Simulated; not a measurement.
**SCF log, MnRh**

We look at MnRh: an experimental structure (space group P4/mmm), with 2 atoms per cell. Source: COD entry 1538826; it may be a high-temperature, high-pressure or metastable form.

The calculation used a development build ahead of 0.2.0, DFT, PBE, PAW, plane waves, scalar-relativistic.

The input:

```yaml
crystal:
  lattice:
    - [2.77892965, 0.0, 0.0]
    - [0.0, 2.77892965, 0.0]
    - [0.0, 0.0, 3.56]
  atoms:
    - { symbol: Mn, position: [0.0, 0.0, 0.0], spin: 0.14 }
    - { symbol: Rh, position: [0.5, 0.5, 0.5], spin: 0.03 }
magnetization:
  spin_polarized: true
hamiltonian:
  xc: pbe
  pseudopotentials: { kind: paw }
basis:
  ecutwfc: 420
kpoints:
  mp_grid: { grid: [10, 10, 8] }
scf:
  occupations: { method: gaussian, width: 0.1 }
  lower_state_search: "off"
output:
  forces: true
  stress: true
```

The run was started with:
```sh
dft run input.yaml --threads 2 --pin off --max-ram 5120MiB --backend cpu --events-out ev --progress --plain --runs-dir out
```

What the program printed (shortened):

```
Pseudopotentials: kind: paw
Pseudopotential: Mn, paw, valence charge 15, recommended cutoff 420 eV (normal), Mn.paw
Pseudopotential: Rh, paw, valence charge 17, recommended cutoff 420 eV (normal), Rh.paw
Functional definition: PBE
Crystal: 2 atoms, lattice volume = 27.492 Å³
Basis set: ecut = 420 eV, 543 PW (Γ), exchange–correlation on 40×40×48 points (8 copies of the dense FFT grid, shifted against one another)
Bands: 21, of which v1, the nominal top of the filled ones, is band 16 counted from 1 (15 counted from 0)
Symmetry: 16 space group operations
Space group: P4/mmm (ITA 123), of the structure as read, at distance tolerance 3.0e-5 Å
Magnetic group: BNS 123.339 (UNI 999), of the structure as read, at distance tolerance 3.0e-5 Å
k-points: 105 of 800
Non-local potential: Mn, projectors of the file, l = 0: 3, l = 1: 2, l = 2: 3, l = 3: 1
Non-local potential: Rh, projectors of the file, l = 0: 3, l = 1: 2, l = 2: 2, l = 3: 1
Initial density: superposition of atomic densities (chi_scale 0.1, normalization cell)
Starting moments: Σ|m| = 0.17 μB on 2 of 2 sites
Initial wavefunctions: pseudopotential atomic-orbital guess
Functional: x = pbe(κ = 0.804, μ = 0.2195149727645171), c = pbe(β = 0.06672455060314922)
SCF iter   1: F=—  HF=-10303.911029 eV  |F-HF|=—  |Δ(HF+E_count)|=         —  Δρ=1.47e-1 (↑1.45e-1 ↓1.47e-1)  dr2=3.68e1  dr2_m=6.51e-4  M=0.143 μB ∫|m|=0.144 μB  β_m=0.30  ethr=3.10e-3  ⟨swp⟩=4.1  Hψ=16167  notcnv=0
preconditioner: auto → none  [metal: Δε(μ)=0.005 eV  Ē_g=5.934 eV  σ=0.100 eV  W_gap=0.03  n_scr=6 (ndim 8)  ℏωp=28.3 eV  f_vac=0.000  D(μ)=4.24/eV (n_scr^D=64)  sad-step TF]
SCF iter   2: F=—  HF=-10303.323151 eV  |F-HF|=—  |Δ(HF+E_count)|=   5.88e-1  Δρ=1.40e-1 (↑1.40e-1 ↓1.39e-1)  dr2=2.18e1  dr2_m=4.82e-4  M=0.151 μB ∫|m|=0.152 μB  β_m=0.30  ethr=3.10e-3  ⟨swp⟩=3.0  Hψ=10773  notcnv=0  defer=61
SCF iter   3: F=—  HF=-10301.402483 eV  |F-HF|=—  |Δ(HF+E_count)|=    1.92e0  Δρ=1.82e-2 (↑1.29e-2 ↓1.82e-2)  dr2=8.78e-2  dr2_m=1.58e-2  M=0.259 μB ∫|m|=0.260 μB  β_m=0.30  ethr=3.10e-3  ⟨swp⟩=3.0  Hψ=10490  notcnv=0  defer=47
SCF iter   4: F=—  HF=-10301.394613 eV  |F-HF|=—  |Δ(HF+E_count)|=   7.87e-3  Δρ=1.47e-2 (↑1.47e-2 ↓1.21e-2)  dr2=2.01e-2  dr2_m=3.03e-2  M=0.336 μB ∫|m|=0.338 μB  β_m=1.00  ethr=2.74e-4  ⟨swp⟩=2.4  Hψ=8039  notcnv=0  defer=78
SCF iter   5: F=—  HF=-10301.407635 eV  |F-HF|=—  |Δ(HF+E_count)|=   1.30e-2  Δρ=2.09e-2 (↑6.65e-3 ↓2.09e-2)  dr2=1.17e-1  dr2_m=3.83e-2  M=0.518 μB ∫|m|=0.524 μB  β_m=1.00  ethr=6.29e-5  ⟨swp⟩=2.0  Hψ=7567  notcnv=0  defer=78
SCF iter   6: F=—  HF=-10301.409056 eV  |F-HF|=—  |Δ(HF+E_count)|=   1.42e-3  Δρ=1.42e-2 (↑1.21e-2 ↓1.42e-2)  dr2=3.92e-3  dr2_m=4.34e-2  M=0.698 μB ∫|m|=0.714 μB  β_m=1.00  ethr=6.29e-5  ⟨swp⟩=2.2  Hψ=6824  notcnv=0  defer=77
SCF iter   7: F=—  HF=-10301.421420 eV  |F-HF|=—  |Δ(HF+E_count)|=   1.24e-2  Δρ=1.16e-2 (↑1.16e-2 ↓1.14e-2)  dr2=3.81e-4  dr2_m=3.33e-2  M=0.842 μB ∫|m|=0.879 μB  β_m=0.30  ethr=1.23e-5  ⟨swp⟩=2.2  Hψ=8089  notcnv=0  defer=74
SCF iter   8: F=—  HF=-10301.457953 eV  |F-HF|=—  |Δ(HF+E_count)|=   3.65e-2  Δρ=1.62e-2 (↑1.62e-2 ↓1.53e-2)  dr2=2.79e-4  dr2_m=6.24e-2  M=0.931 μB ∫|m|=0.984 μB  β_m=0.30  ethr=1.19e-6  ⟨swp⟩=2.1  Hψ=8252  notcnv=0  defer=71
SCF iter   9: F=—  HF=-10301.486695 eV  |F-HF|=—  |Δ(HF+E_count)|=   2.87e-2  Δρ=1.90e-2 (↑1.84e-2 ↓1.90e-2)  dr2=1.22e-4  dr2_m=8.82e-2  M=1.023 μB ∫|m|=1.094 μB  β_m=0.30  ethr=8.71e-7  ⟨swp⟩=2.1  Hψ=8410  notcnv=0  defer=69
SCF iter  10: F=—  HF=-10301.511702 eV  |F-HF|=—  |Δ(HF+E_count)|=   2.50e-2  Δρ=2.14e-2 (↑2.14e-2 ↓2.11e-2)  dr2=2.36e-4  dr2_m=1.14e-1  M=1.125 μB ∫|m|=1.210 μB  β_m=0.30  ethr=3.80e-7  ⟨swp⟩=2.5  Hψ=8059  notcnv=0  defer=69
SCF iter  11: F=—  HF=-10301.535247 eV  |F-HF|=—  |Δ(HF+E_count)|=   2.35e-2  Δρ=2.31e-2 (↑2.31e-2 ↓2.27e-2)  dr2=8.97e-4  dr2_m=1.32e-1  M=1.224 μB ∫|m|=1.325 μB  β_m=0.30  ethr=3.80e-7  ⟨swp⟩=2.4  Hψ=8009  notcnv=0  defer=69
SCF iter  12: F=—  HF=-10301.557377 eV  |F-HF|=—  |Δ(HF+E_count)|=   2.21e-2  Δρ=2.36e-2 (↑2.36e-2 ↓2.33e-2)  dr2=1.35e-3  dr2_m=1.38e-1  M=1.315 μB ∫|m|=1.431 μB  β_m=0.30  ethr=3.80e-7  ⟨swp⟩=2.4  Hψ=8200  notcnv=0  defer=69
SCF iter  13: F=—  HF=-10301.577864 eV  |F-HF|=—  |Δ(HF+E_count)|=   2.05e-2  Δρ=2.35e-2 (↑2.35e-2 ↓2.29e-2)  dr2=2.59e-3  dr2_m=1.35e-1  M=1.398 μB ∫|m|=1.530 μB  β_m=0.30  ethr=3.80e-7  ⟨swp⟩=2.3  Hψ=8031  notcnv=0  defer=66
SCF iter  14: F=—  HF=-10301.596063 eV  |F-HF|=—  |Δ(HF+E_count)|=   1.82e-2  Δρ=2.28e-2 (↑2.28e-2 ↓2.19e-2)  dr2=3.53e-3  dr2_m=1.25e-1  M=1.471 μB ∫|m|=1.619 μB  β_m=0.30  ethr=3.80e-7  ⟨swp⟩=2.3  Hψ=7939  notcnv=0  defer=66
[... 8 iterations left out ...]
SCF iter  23: F=—  HF=-10301.663410 eV  |F-HF|=—  |Δ(HF+E_count)|=   1.51e-2  Δρ=1.64e-2 (↑1.60e-2 ↓1.64e-2)  dr2=9.88e-4  dr2_m=6.53e-2  M=1.832 μB ∫|m|=2.063 μB  β_m=0.03  ethr=3.80e-7  ⟨swp⟩=2.9  Hψ=8783  notcnv=0  defer=105
SCF iter  24: F=—  HF=-10301.683311 eV  |F-HF|=—  |Δ(HF+E_count)|=   1.99e-2  Δρ=1.76e-2 (↑1.71e-2 ↓1.76e-2)  dr2=1.42e-2  dr2_m=6.81e-2  M=1.979 μB ∫|m|=2.229 μB  β_m=0.22  ethr=3.80e-7  ⟨swp⟩=3.1  Hψ=10855  notcnv=0  defer=112
SCF iter  25: F=—  HF=-10301.747691 eV  |F-HF|=—  |Δ(HF+E_count)|=   6.44e-2  Δρ=1.82e-2 (↑1.82e-2 ↓1.65e-2)  dr2=2.13e-2  dr2_m=6.95e-2  M=2.711 μB ∫|m|=2.928 μB  β_m=0.29  ethr=3.80e-7  ⟨swp⟩=3.5  Hψ=12259  notcnv=0  defer=113
SCF iter  26: F=—  HF=-10301.648497 eV  |F-HF|=—  |Δ(HF+E_count)|=   9.92e-2  Δρ=1.45e-2 (↑1.02e-2 ↓1.45e-2)  dr2=9.20e-3  dr2_m=3.71e-2  M=1.724 μB ∫|m|=1.996 μB  β_m=0.73  ethr=3.80e-7  ⟨swp⟩=3.7  Hψ=12994  notcnv=0  defer=113
SCF iter  27: F=—  HF=-10301.802267 eV  |F-HF|=—  |Δ(HF+E_count)|=   1.54e-1  Δρ=2.21e-2 (↑1.96e-2 ↓2.21e-2)  dr2=1.24e-2  dr2_m=1.06e-1  M=2.955 μB ∫|m|=3.109 μB  β_m=0.16  ethr=3.80e-7  ⟨swp⟩=3.8  Hψ=13379  notcnv=0  defer=121
SCF iter  28: F=—  HF=-10301.855850 eV  |F-HF|=—  |Δ(HF+E_count)|=   5.36e-2  Δρ=1.34e-2 (↑1.05e-2 ↓1.34e-2)  dr2=3.46e-2  dr2_m=2.46e-2  M=3.438 μB ∫|m|=3.596 μB  β_m=0.53  ethr=3.80e-7  ⟨swp⟩=3.8  Hψ=13354  notcnv=0  defer=126
SCF iter  29: F=—  HF=-10301.193723 eV  |F-HF|=—  |Δ(HF+E_count)|=   6.62e-1  Δρ=9.46e-2 (↑9.46e-2 ↓8.11e-2)  dr2=7.83e-2  dr2_m=1.94e0  M=3.941 μB ∫|m|=4.107 μB  β_m=0.34  ethr=3.80e-7  ⟨swp⟩=4.1  Hψ=15129  notcnv=0  defer=115  recentre
SCF iter  30: F=—  HF=-10301.857577 eV  |F-HF|=—  |Δ(HF+E_count)|=   6.64e-1  Δρ=3.57e-3 (↑3.20e-3 ↓3.57e-3)  dr2=6.54e-3  dr2_m=1.05e-3  M=3.309 μB ∫|m|=3.480 μB  β_m=0.30  ethr=3.80e-7  ⟨swp⟩=3.9  Hψ=15066  notcnv=0  defer=124
SCF iter  31: F=—  HF=-10301.845547 eV  |F-HF|=—  |Δ(HF+E_count)|=   1.20e-2  Δρ=1.04e-2 (↑1.04e-2 ↓9.01e-3)  dr2=9.72e-4  dr2_m=2.34e-2  M=3.191 μB ∫|m|=3.362 μB  β_m=0.54  ethr=3.80e-7  ⟨swp⟩=2.7  Hψ=10273  notcnv=0  defer=124  recentre
SCF iter  32: F=—  HF=-10301.857522 eV  |F-HF|=—  |Δ(HF+E_count)|=   1.20e-2  Δρ=2.68e-3 (↑2.02e-3 ↓2.68e-3)  dr2=7.68e-4  dr2_m=1.19e-3  M=3.306 μB ∫|m|=3.475 μB  β_m=0.77  ethr=3.80e-7  ⟨swp⟩=3.0  Hψ=9213  notcnv=0  defer=124
SCF iter  33: F=—  HF=-10301.856455 eV  |F-HF|=—  |Δ(HF+E_count)|=   1.07e-3  Δρ=4.30e-3 (↑4.30e-3 ↓4.12e-3)  dr2=3.67e-5  dr2_m=4.45e-3  M=3.371 μB ∫|m|=3.545 μB  β_m=0.76  ethr=3.80e-7  ⟨swp⟩=2.8  Hψ=8751  notcnv=0  defer=124  recentre
SCF iter  34: F=—  HF=-10301.857503 eV  |F-HF|=—  |Δ(HF+E_count)|=   1.05e-3  Δρ=2.42e-3 (↑2.42e-3 ↓2.25e-3)  dr2=2.77e-5  dr2_m=1.36e-3  M=3.301 μB ∫|m|=3.473 μB  β_m=0.72  ethr=1.15e-7  ⟨swp⟩=2.9  Hψ=9808  notcnv=0  defer=124
SCF iter  35: F=—  HF=-10301.858149 eV  |F-HF|=—  |Δ(HF+E_count)|=   6.46e-4  Δρ=4.93e-4 (↑4.93e-4 ↓4.28e-4)  dr2=2.55e-6  dr2_m=5.25e-5  M=3.325 μB ∫|m|=3.497 μB  β_m=0.72  ethr=8.65e-8  ⟨swp⟩=2.2  Hψ=7885  notcnv=0  defer=124
SCF iter  36: F=—  HF=-10301.858167 eV  |F-HF|=—  |Δ(HF+E_count)|=   1.86e-5  Δρ=1.03e-4 (↑5.02e-5 ↓1.03e-4)  dr2=1.03e-6  dr2_m=1.38e-6  M=3.329 μB ∫|m|=3.501 μB  β_m=0.64  ethr=7.98e-9  ⟨swp⟩=2.1  Hψ=7623  notcnv=0  defer=124
SCF iter  37: F=-10301.858168 eV  HF=-10301.858168 eV  |F-HF|=7.62e-9  |Δ(HF+E_count)|=   6.14e-7  Δρ=8.58e-6 (↑7.41e-6 ↓8.58e-6)  dr2=5.07e-9  dr2_m=1.39e-8  M=3.330 μB ∫|m|=3.502 μB  ethr=3.13e-10  ⟨swp⟩=3.0  Hψ=16269  notcnv=0
SCF 1 converged in 37 iterations: F = -10301.858168 eV  dr2 = 5.07e-9
  greatest PAW one-centre occupation: 1.001 electrons in one spin orbital (limit 2), on the Mn atom at site 0 (counted from 0), in its partial waves of l = 1
SCF converged after 37 iterations
Magnetization: 3.3297 μB (17.6648 up, 14.3352 down)
Absolute magnetization: 3.4984 μB (∫|ρ↑−ρ↓|, with the PAW one-centre terms)
Spin contamination: 0.1864 ħ² per cell (⟨S²⟩ above its minimum at these occupations)
Per-site moments (μB) at R_I (Å): [(3.1989, 1.0936), (0.0663, 1.0936)]
Free energy (F): -10301.858168 eV
Harris-Foulkes:  -10301.858168 eV  (|F-HF|=7.62e-9)
Internal energy: -10301.846271 eV  (E = F + TS)
E sigma→0 (E₀):  -10301.852219 eV
Entropy (-TS):   -0.011897 eV (-5.949 meV/atom)
Fermi energy:    18.962761 eV
--- Per-component energies (eV) ---
  E_band       = -316.950767
  E_kinetic    = 875.249552
  E_local      = -3402.432676  (includes V_loc(G=0)·N_el)
  E_nonlocal   = 599.321285
  E_hartree    = 1302.798726
  E_xc         = -335.031883
  E_vxc        = -423.318959  (∫ρ·V_xc dr)
  E_paw        = -4888.274262  (= ΣΔE_a)
  E_vpaw       = -571.365684  (= ΣTr[D̂ρ^β])
  E_aug_tail   = 0.000853  (compensation charges beyond the density's cutoff)
  E_ewald      = -4453.477867
  E_smearing   = -0.011897  (= −TS)
  E_closure    = -0.000000  (closes the sum)
  Σ components = -10301.858168   (vs F -10301.858168, Δ=0.00e0)
--- Forces (eV/Å), atoms counted from 1 ---
  atom   1  Mn     0.00000000     0.00000000     0.00000000
  atom   2  Rh     0.00000000     0.00000000     0.00000000
  max |Σ_I F_I| component: 9.47e-29 eV/Å
--- Stress (GPa, compression-positive) ---
        2.171383       0.000000       0.000000
        0.000000       2.171383       0.000000
        0.000000       0.000000      -4.324645
  P = ⅓ Tr σ = 0.0060 GPa (0.060 kbar)
```

Among 14 converged runs of this cell from various starts and settings, this end is the lowest found.

With one magnetic atom in the cell its copies can only be parallel; orders in a larger cell may lie lower.

The run took 13 s on 2 threads of Arm Neoverse V1 (shared host), peak memory 0.37 GiB.
